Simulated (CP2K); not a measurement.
# BaO2 (I4/mmm) in CP2K: equation of state

How stiff is BaO2 in PBEsol, and what volume does it want? The cell is scaled to several volumes.

Everything below comes from runs of CP2K 2026.2. Logs are shortened: lines on timing, memory, paths and dates and some standing lists are left out, and cuts for length are marked.

### 1 The crystal as given

Symmetry: I4/mmm, No. 139, tetragonal system. The conventional cell has a = 3.802 Å, b = 3.802 Å, c = 6.779 Å, α = 90.00°, β = 90.00°, γ = 90.00°. Ba (site symmetry 4/mmm) is surrounded by 10 O at 2.65 to 2.79 Å. O (site symmetry 4mm) has 1 O at 1.48 Å as nearest neighbours.

### 2 Single point, PBEsol, 16.33 Å³/atom

File bao2_eos.inp:

```
&GLOBAL
  PROJECT bao2_eos
  RUN_TYPE ENERGY_FORCE
  PRINT_LEVEL LOW
&END GLOBAL
&FORCE_EVAL
  METHOD QS
  STRESS_TENSOR ANALYTICAL
  &DFT
    BASIS_SET_FILE_NAME BASIS_MOLOPT_UZH
    POTENTIAL_FILE_NAME POTENTIAL_UZH
    &MGRID
      CUTOFF 600
      REL_CUTOFF 60
      NGRIDS 4
    &END MGRID
    &QS
      METHOD GPW
      EPS_DEFAULT 1.0E-10
    &END QS
    &KPOINTS
      SCHEME MONKHORST-PACK 10 10 10
      GAMMA_CENTERED T
      SYMMETRY T
      SYMMETRY_BACKEND SPGLIB
    &END KPOINTS
    &SCF
      SCF_GUESS ATOMIC
      EPS_SCF 1.0E-6
      MAX_SCF 100
      ADDED_MOS 12
      CHOLESKY OFF
      EPS_EIGVAL 1.0E-7
      &DIAGONALIZATION ON
        ALGORITHM STANDARD
      &END DIAGONALIZATION
      &MIXING ON
        METHOD BROYDEN_MIXING
        ALPHA 0.4
        BETA 1.5
        NBUFFER 8
      &END MIXING
      &SMEAR ON
        METHOD FERMI_DIRAC
        ELECTRONIC_TEMPERATURE [K] 580.226
      &END SMEAR
    &END SCF
    &XC
      &XC_FUNCTIONAL
        &GGA_X_PBE_SOL
        &END GGA_X_PBE_SOL
        &GGA_C_PBE_SOL
        &END GGA_C_PBE_SOL
      &END XC_FUNCTIONAL
    &END XC
    &PRINT
      &KPOINTS ON
      &END KPOINTS
      &MULLIKEN ON
      &END MULLIKEN
      &MO ON
        ENERGIES T
        OCCUPATION_NUMBERS T
        &EACH
          QS_SCF 0
        &END EACH
        ADD_LAST NUMERIC
      &END MO
    &END PRINT
  &END DFT
  &SUBSYS
    &CELL
      A 4.3259028849 0.0000000000 0.0000000000
      B 0.9850598415 4.2122550823 0.0000000000
      C -2.6554813632 -2.1061275412 2.6881371394
      PERIODIC XYZ
    &END CELL
    &COORD
      SCALED
      Ba  0.0000000000 0.0000000000 0.0000000000
      O   0.6093000000 0.6093000000 0.0000000000
      O   0.3907000000 0.3907000000 0.0000000000
    &END COORD
    &KIND Ba
      BASIS_SET TZVP-MOLOPT-PBE-GTH-q10
      POTENTIAL GTH-PBE-q10
    &END KIND
    &KIND O
      BASIS_SET TZVP-MOLOPT-PBE-GTH-q6
      POTENTIAL GTH-PBE-q6
    &END KIND
    &PRINT
      &ATOMIC_COORDINATES ON
      &END ATOMIC_COORDINATES
      &CELL ON
      &END CELL
      &SYMMETRY ON
      &END SYMMETRY
    &END PRINT
  &END SUBSYS
  &PRINT
    &FORCES ON
    &END FORCES
    &STRESS_TENSOR ON
    &END STRESS_TENSOR
  &END PRINT
&END FORCE_EVAL
```

Potentials or basis: POTENTIAL_UZH Ba GTH-PBE-q10, O GTH-PBE-q6; TZVP-MOLOPT-PBE-GTH basis.

Started as:

```bash
OMP_NUM_THREADS=1 cp2k.psmp -i bao2_eos.inp -o bao2_eos.out
```

bao2_eos.out:

```text

 CP2K| version string:                                       CP2K version 2026.2
 CP2K| Input file name                                              bao2_eos.inp

 GLOBAL| Force Environment number                                              1
 GLOBAL| Basis set file name                                    BASIS_MOLOPT_UZH
 GLOBAL| Potential file name                                       POTENTIAL_UZH
 GLOBAL| MM Potential file name                                     MM_POTENTIAL
 GLOBAL| Coordinate file name                                      __STD_INPUT__
 GLOBAL| Method name                                                        CP2K
 GLOBAL| Project name                                                   bao2_eos
 GLOBAL| Run type                                                   ENERGY_FORCE
 GLOBAL| FFT library                                                       FFTW3
 GLOBAL| Diagonalization library                                       ScaLAPACK
 GLOBAL| Cholesky decomposition library                                ScaLAPACK
 GLOBAL| DGEMM library                                                      BLAS
 GLOBAL| Direct generalized diagonalization requested                          F
 GLOBAL| Matrix multiplication library                                 ScaLAPACK
 GLOBAL| Global print level                                                  LOW
 GLOBAL| Total number of message passing processes                             1
 GLOBAL| Number of threads for this process                                    1
 GLOBAL| CPU model name                          AMD EPYC 7R43 64-Core Processor

 CELL| Volume [angstrom^3]:                                            48.982715
 CELL| Vector a [angstrom]:       4.326     0.000     0.000   |a| =     4.325903
 CELL| Vector b [angstrom]:       0.985     4.212     0.000   |b| =     4.325903
 CELL| Vector c [angstrom]:      -2.655    -2.106     2.688   |c| =     4.325903
 CELL| Angle (b,c), alpha [degree]:                                   127.868841
 CELL| Angle (a,c), beta  [degree]:                                   127.868841
 CELL| Angle (a,b), gamma [degree]:                                    76.837597
 CELL| Numerically orthorhombic:                                              NO
 CELL| Periodicity                                                           XYZ

 CELL_REF| Volume [angstrom^3]:                                        48.982715
 CELL_REF| Vector a [angstrom     4.326     0.000     0.000   |a| =     4.325903
 CELL_REF| Vector b [angstrom     0.985     4.212     0.000   |b| =     4.325903
 CELL_REF| Vector c [angstrom    -2.655    -2.106     2.688   |c| =     4.325903
 CELL_REF| Angle (b,c), alpha [degree]:                               127.868841
 CELL_REF| Angle (a,c), beta  [degree]:                               127.868841
 CELL_REF| Angle (a,b), gamma [degree]:                                76.837597
 CELL_REF| Numerically orthorhombic:                                          NO
 CELL_REF| Periodicity                                                       XYZ
[... 9 lines left out ...]
 TOTAL NUMBERS AND MAXIMUM NUMBERS

  Total number of            - Atomic kinds:                                   2
                             - Atoms:                                          3
                             - Shell sets:                                     3
                             - Shells:                                        23
                             - Primitive Cartesian functions:                 16
                             - Cartesian basis functions:                     68
                             - Spherical basis functions:                     61

  Maximum angular momentum of- Orbital basis functions:                        3
                             - Local part of the GTH pseudopotential:          2
                             - Non-local part of the GTH pseudopotential:      3

 MODULE QUICKSTEP: ATOMIC COORDINATES IN ANGSTROM

[... 33 lines left out ...]
    11 Broy./Diag. 0.40E+00   13.3     0.00005822       -57.4210932286  3.94E-04
    12 Broy./Diag. 0.40E+00   13.8     0.00000735       -57.4209962249  9.70E-05
    13 Broy./Diag. 0.40E+00   13.2     0.00002149       -57.4210023461 -6.12E-06
    14 Broy./Diag. 0.40E+00   13.2     0.00000771       -57.4209971316  5.21E-06
    15 Broy./Diag. 0.40E+00   13.3     0.00000515       -57.4209952039  1.93E-06
    16 Broy./Diag. 0.40E+00   13.2     0.00000195       -57.4209911531  4.05E-06
    17 Broy./Diag. 0.40E+00   13.2     0.00000055       -57.4209890936  2.06E-06

  *** SCF run converged in    17 steps ***

  Electronic density on regular grids:        -21.9999999982        0.0000000018
  Core density on regular grids:               21.9999999984       -0.0000000016
  Total charge density on r-space grids:        0.0000000002
  Total charge density g-space grids:           0.0000000002

  Overlap energy of the core charge distribution:               0.00000000000001
  Self energy of the core charge distribution:               -135.28607925453056
  Core Hamiltonian energy:                                     33.67699565479185
  Hartree energy:                                              54.81381305681530
  Exchange-correlation energy:                                -10.62571855068547
  Electronic entropic energy:                                  -0.00000000000223
  Fermi energy:                                                 0.29675963739738

  Total energy:                                               -57.42098909361111
  Total energy (extrapolated to T->0):                        -57.42098909361000

 MO| EIGENVALUES AND OCCUPATION NUMBERS FOR K POINT 1
 MO|
 MO|  Index      Eigenvalue [a.u.]        Eigenvalue [eV]             Occupation
 MO|      1              -0.693669             -18.875693               2.000000
 MO|      2              -0.516730             -14.060938               2.000000
 MO|      3              -0.299700              -8.155245               2.000000
 MO|      4              -0.168069              -4.573402               2.000000
 MO|      5              -0.141970              -3.863202               2.000000
 MO|      6              -0.132958              -3.617962               2.000000
[... 392 lines left out ...]
 MO|     22               0.866057              23.566614               0.000000
 MO|     23               0.888232              24.170022               0.000000
 MO| Sum:                                                              22.000000
 MO| E(Fermi):            0.296760 a.u.          8.075240 eV
 MO| Band gap:            0.156246 a.u.          4.251663 eV

 [... the levels of further k-points ...]

 !-----------------------------------------------------------------------------!
                     Mulliken Population Analysis

 #  Atom  Element  Kind  Atomic population                           Net charge
       1     Ba       1          8.426270                              1.573730
       2     O        2          6.786864                             -0.786864
       3     O        2          6.786865                             -0.786865
 # Total charge                             22.000000                 -0.000000

 !-----------------------------------------------------------------------------!

 ENERGY| Total FORCE_EVAL ( QS ) energy [hartree]            -57.420987239703621

 FORCES| Atomic forces [hartree/bohr]
 FORCES|   Atom     x               y               z               |f|
 FORCES|      1 -6.68249684E-09 -4.42693094E-09 -1.90295644E-10   8.01808543E-09
 FORCES|      2  2.84664561E-03  2.25773487E-03  1.83249384E-07   3.63328474E-03
 FORCES|      3 -2.84664064E-03 -2.25773168E-03 -1.83165939E-07   3.63327886E-03
 FORCES| Sum    -1.70997600E-09 -1.23254396E-09 -1.06850875E-10
 FORCES| Total atomic force                                       2.11059225E-09

 STRESS| Analytical stress tensor [bar]
 STRESS|                        x                   y                   z
 STRESS|      x        1.16738109071E+04   7.26739933347E+03  -5.89446477553E+00
 STRESS|      y        7.26739933347E+03   8.27478150392E+03  -4.67699601109E+00
 STRESS|      z       -5.89446477553E+00  -4.67699601109E+00   2.50829373130E+03
 STRESS| 1/3 Trace                                             7.48562871411E+03
 STRESS| Determinant                                           1.09820837206E+11

 STRESS| Eigenvectors and eigenvalues of the analytical stress tensor [bar]
 STRESS|                        1                   2                   3
 STRESS| Eigenvalues   2.50828993795E+03   2.51082226376E+03   1.74377739406E+04
 STRESS|      x           0.000020729884     -0.621405409733      0.783489193496
 STRESS|      y           0.000784938671      0.783488962410      0.621405205685
 STRESS|      z           0.999999691721     -0.000602109309     -0.000504006772
```

Run time: 4.3 min. Hardware: 1 thread of AMD EPYC 7R43 (Zen 3), shared host; peak memory 0.56 GiB.

Results:

```yaml
Free_energy: -1562.5045 eV
Pressure: 0.7 GPa
Largest_force: 0.187 eV/Å
Band_gap_on_the_k_mesh: 1.99 eV, direct
Mulliken_charges: Ba +1.57; O -0.79 e
```

Caveat: Mulliken charges move with the basis; the potentials were made for another functional, which shifts forces and pressure; spin-orbit coupling is left out, which moves the levels of the heavy elements; the basis of atomic orbitals isn't converged, which shifts pressures, moduli and gaps.

### 3 Single point, PBEsol, 16.00 Å³/atom (volume scaled by 0.98)

bao2_eos.inp, as its differences from that of step 2:

```diff
@@ -11,2 +11,3 @@
     POTENTIAL_FILE_NAME POTENTIAL_UZH
+    WFN_RESTART_FILE_NAME previous-RESTART.kp
     &MGRID
@@ -27,3 +28,3 @@
     &SCF
-      SCF_GUESS ATOMIC
+      SCF_GUESS RESTART
       EPS_SCF 1.0E-6
@@ -72,5 +73,5 @@
     &CELL
-      A 4.3259028849 0.0000000000 0.0000000000
-      B 0.9850598415 4.2122550823 0.0000000000
-      C -2.6554813632 -2.1061275412 2.6881371394
+      A 4.2968691048 0.0000000000 0.0000000000
+      B 0.9784485024 4.1839840621 0.0000000000
+      C -2.6376588036 -2.0919920311 2.6700954069
       PERIODIC XYZ
```

Potentials or basis: POTENTIAL_UZH Ba GTH-PBE-q10, O GTH-PBE-q6; TZVP-MOLOPT-PBE-GTH basis.

Started as:

```bash
OMP_NUM_THREADS=1 cp2k.psmp -i bao2_eos.inp -o bao2_eos.out
```

It took 3.6 min on 1 thread of AMD EPYC 7R43 (Zen 3), shared host; peak memory 0.56 GiB.

Results (log left out):

| Property | Result |
| --- | --- |
| Free energy | -1562.4941 eV |
| Pressure | 2.7 GPa |
| Largest force | 0.384 eV/Å |
| Band gap on the k mesh | 1.96 eV, direct |
| Mulliken charges | Ba +1.58; O -0.79 e |

Caveat: Mulliken charges move with the basis; the potentials were made for another functional, which shifts forces and pressure; spin-orbit coupling is left out, which moves the levels of the heavy elements; the basis of atomic orbitals isn't converged, which shifts pressures, moduli and gaps.

### 4 Single point, PBEsol, 16.65 Å³/atom (volume scaled by 1.02)

bao2_eos.inp, as its differences from that of step 3:

```diff
@@ -73,5 +73,5 @@
     &CELL
-      A 4.2968691048 0.0000000000 0.0000000000
-      B 0.9784485024 4.1839840621 0.0000000000
-      C -2.6376588036 -2.0919920311 2.6700954069
+      A 4.3545520833 0.0000000000 0.0000000000
+      B 0.9915836067 4.2401516243 0.0000000000
+      C -2.6730678450 -2.1200758122 2.7059398909
       PERIODIC XYZ
```

Started as:

```bash
OMP_NUM_THREADS=1 cp2k.psmp -i bao2_eos.inp -o bao2_eos.out
```

Wall time 3.3 min (1 thread of AMD EPYC 7R43 (Zen 3), shared host); peak memory 0.61 GiB.

It converged, with:

```
Free energy            : -1562.5028 eV
Pressure               : -1.0 GPa
Largest force          : 0.006 eV/Å
Band gap on the k mesh : 2.03 eV, direct
Mulliken charges       : Ba +1.57; O -0.78 e
```

Caveat: Mulliken charges move with the basis; the potentials were made for another functional, which shifts forces and pressure; spin-orbit coupling is left out, which moves the levels of the heavy elements; the basis of atomic orbitals isn't converged, which shifts pressures, moduli and gaps.

### 5 Single point, PBEsol, 15.67 Å³/atom (volume scaled by 0.96)

bao2_eos.inp, as its differences from that of step 4:

```diff
@@ -73,5 +73,5 @@
     &CELL
-      A 4.3545520833 0.0000000000 0.0000000000
-      B 0.9915836067 4.2401516243 0.0000000000
-      C -2.6730678450 -2.1200758122 2.7059398909
+      A 4.2674375708 0.0000000000 0.0000000000
+      B 0.9717465900 4.1553257377 0.0000000000
+      C -2.6195920804 -2.0776628689 2.6518065083
       PERIODIC XYZ
```

Started as:

```bash
OMP_NUM_THREADS=1 cp2k.psmp -i bao2_eos.inp -o bao2_eos.out
```

It took 4.3 min on 1 thread of AMD EPYC 7R43 (Zen 3), shared host; peak memory 0.56 GiB.

The run converged. Its results:

| Item | Value |
| --- | --- |
| Free energy | -1562.4712 eV |
| Pressure | 4.9 GPa |
| Largest force | 0.594 eV/Å |
| Band gap on the k mesh | 1.91 eV, direct |
| Mulliken charges | Ba +1.58; O -0.79 e |

Caveat: Mulliken charges move with the basis; the potentials were made for another functional, which shifts forces and pressure; spin-orbit coupling is left out, which moves the levels of the heavy elements; the basis of atomic orbitals isn't converged, which shifts pressures, moduli and gaps.

### 6 Single point, PBEsol, 16.98 Å³/atom (volume scaled by 1.04)

bao2_eos.inp, as its differences from that of step 5:

```diff
@@ -73,5 +73,5 @@
     &CELL
-      A 4.2674375708 0.0000000000 0.0000000000
-      B 0.9717465900 4.1553257377 0.0000000000
-      C -2.6195920804 -2.0776628689 2.6518065083
+      A 4.3828291878 0.0000000000 0.0000000000
+      B 0.9980226417 4.2676858479 0.0000000000
+      C -2.6904259148 -2.1338429240 2.7235114215
       PERIODIC XYZ
```

Potentials or basis: POTENTIAL_UZH Ba GTH-PBE-q10, O GTH-PBE-q6; TZVP-MOLOPT-PBE-GTH basis.

Started as:

```bash
OMP_NUM_THREADS=1 cp2k.psmp -i bao2_eos.inp -o bao2_eos.out
```

Run time: 3.2 min. Hardware: 1 thread of AMD EPYC 7R43 (Zen 3), shared host; peak memory 0.61 GiB.

It converged, with:

- Free energy: -1562.4919 eV
- Pressure: -2.5 GPa
- Largest force: 0.168 eV/Å
- Band gap on the k mesh: 2.06 eV, direct
- Mulliken charges: Ba +1.57; O -0.78 e

Caveat: Mulliken charges move with the basis; the potentials were made for another functional, which shifts forces and pressure; spin-orbit coupling is left out, which moves the levels of the heavy elements; the basis of atomic orbitals isn't converged, which shifts pressures, moduli and gaps.

### 7 Single point, PBEsol, 15.35 Å³/atom (volume scaled by 0.94)

bao2_eos.inp, as its differences from that of step 6:

```diff
@@ -73,5 +73,5 @@
     &CELL
-      A 4.3828291878 0.0000000000 0.0000000000
-      B 0.9980226417 4.2676858479 0.0000000000
-      C -2.6904259148 -2.1338429240 2.7235114215
+      A 4.2375943737 0.0000000000 0.0000000000
+      B 0.9649509370 4.1262665650 0.0000000000
+      C -2.6012726553 -2.0631332825 2.6332618001
       PERIODIC XYZ
```

Started as:

```bash
OMP_NUM_THREADS=1 cp2k.psmp -i bao2_eos.inp -o bao2_eos.out
```

It took 4.3 min on 1 thread of AMD EPYC 7R43 (Zen 3), shared host; peak memory 0.56 GiB.

It converged, with:

```yaml
Free_energy: -1562.4342 eV
Pressure: 7.3 GPa
Largest_force: 0.818 eV/Å
Band_gap_on_the_k_mesh: 1.87 eV, direct
Mulliken_charges: Ba +1.58; O -0.79 e
```

Caveat: Mulliken charges move with the basis; the potentials were made for another functional, which shifts forces and pressure; spin-orbit coupling is left out, which moves the levels of the heavy elements; the basis of atomic orbitals isn't converged, which shifts pressures, moduli and gaps.

### 8 Single point, PBEsol, 17.31 Å³/atom (volume scaled by 1.06)

bao2_eos.inp, as its differences from that of step 7:

```diff
@@ -73,5 +73,5 @@
     &CELL
-      A 4.2375943737 0.0000000000 0.0000000000
-      B 0.9649509370 4.1262665650 0.0000000000
-      C -2.6012726553 -2.0631332825 2.6332618001
+      A 4.4107460500 0.0000000000 0.0000000000
+      B 1.0043796452 4.2948692932 0.0000000000
+      C -2.7075628476 -2.1474346467 2.7408590958
       PERIODIC XYZ
```

Started as:

```bash
OMP_NUM_THREADS=1 cp2k.psmp -i bao2_eos.inp -o bao2_eos.out
```

Wall time 4.9 min (1 thread of AMD EPYC 7R43 (Zen 3), shared host); peak memory 0.6 GiB.

It converged, with:

* Free energy: -1562.4720 eV
* Pressure: -3.9 GPa
* Largest force: 0.331 eV/Å
* Band gap on the k mesh: 2.09 eV, direct
* Mulliken charges: Ba +1.56; O -0.78 e

Caveat: Mulliken charges move with the basis; the potentials were made for another functional, which shifts forces and pressure; spin-orbit coupling is left out, which moves the levels of the heavy elements; the basis of atomic orbitals isn't converged, which shifts pressures, moduli and gaps.

### 9 Equation of state, PBEsol

Potentials or basis: POTENTIAL_UZH Ba GTH-PBE-q10, O GTH-PBE-q6; TZVP-MOLOPT-PBE-GTH basis.

No new run: the results of the series are fitted here.

What came out:

```yaml
Equilibrium_volume: 16.45 Å³/atom
Bulk_modulus_at_fixed_shape_and_positions: 88 GPa
Pressure_derivative_of_the_bulk_modulus: "5.2 (rough: it moves with the points fitted)"
```

Energy against volume, from the lowest point:
```csv
volume (Å³/atom),energy (meV/atom)
15.348,23.43
15.674,11.11
16.001,3.46
16.328,0.00
16.654,0.56
16.981,4.20
17.307,10.83
```

Caveat: the cell was scaled at fixed shape and fractional positions, which overstates the stiffness of a crystal with free parameters, most of all of layers and chains; the potentials were made for another functional, which shifts forces and pressure; the basis of atomic orbitals isn't converged, which shifts pressures, moduli and gaps.
